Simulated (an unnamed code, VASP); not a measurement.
# One calculation of MgSn, two programs

The input INCAR:

```
ALGO = Normal
EDIFF = 1E-7
ENCUT = 520
GGA = PS
ISIF = 2
ISMEAR = 0
LASPH = T
LCHARG = F
LREAL = F
LWAVE = F
NBANDS = 15
NELM = 100
PREC = Accurate
SIGMA = 0.1
```

File KPOINTS:

```
k-points
0
Gamma
  12 12 12
```

The input POSCAR:

```
MgSn
1.0
    0.0000000000      3.0547850220      3.0547850220
    3.0547850220      0.0000000000      3.0547850220
    3.0547850220      3.0547850220      0.0000000000
Mg Sn
1 1
Direct
    0.0000000000      0.0000000000      0.0000000000
    0.5000000000      0.5000000000      0.5000000000
```

Input for the unnamed code:

```yaml
crystal:
  lattice:
    - [0.0, 3.054785022, 3.054785022]
    - [3.054785022, 0.0, 3.054785022]
    - [3.054785022, 3.054785022, 0.0]
  atoms:
    - { symbol: Mg, position: [0.0, 0.0, 0.0] }
    - { symbol: Sn, position: [0.5, 0.5, 0.5] }
basis:
  ecutwfc: 420
kpoints:
  mp_grid: { grid: [12, 12, 12] }
hamiltonian:
  xc: pbesol
scf:
  occupations: { method: gaussian, width: 0.1 }
output:
  forces: true
  stress: true
  eigenvalues: true
```

Alike in both runs: task single point; functional PBEsol; k mesh 12 × 12 × 12; occupations gaussian, width 0.1 eV; no spin polarisation.

```csv
,VASP,unnamed code
version,VASP 6.6.1,unnamed code
potentials or method,"VASP PAW PBE potentials, release 64 (Mg, Sn_d)","scalar-relativistic, plane waves, PAW"
plane-wave cutoff (eV),520,420
valence electrons in the cell,16,24
```

|  | VASP | unnamed code | unnamed code less VASP |
| --- | --- | --- | --- |
| gap on the k mesh at the Fermi level (eV) | none | none | - |
| pressure (GPa) | -3.4 | -3.4 | +0.08 |

A gap of «none» marks a metal or a gap that the smearing closes. The functional is the same, so the differences come from potentials, cutoffs and numerics. The two sets of potentials don't hold the same shells in valence.

Caveats: the PAW data sets were made with another functional, which shifts forces and pressure a little (VASP).

How long it took:

- unnamed code: 7.6 s of wall time on 1 thread (processor not recorded), started by `dft run input.yaml --threads 1 --pin off --max-ram 1331MiB --backend cpu --events-out ev --progress --plain --runs-dir out`.

Each time is that of a single run on a host shared with other jobs, which can slow it. A run may also have computed things that aren't shown. The unnamed code was a development build.
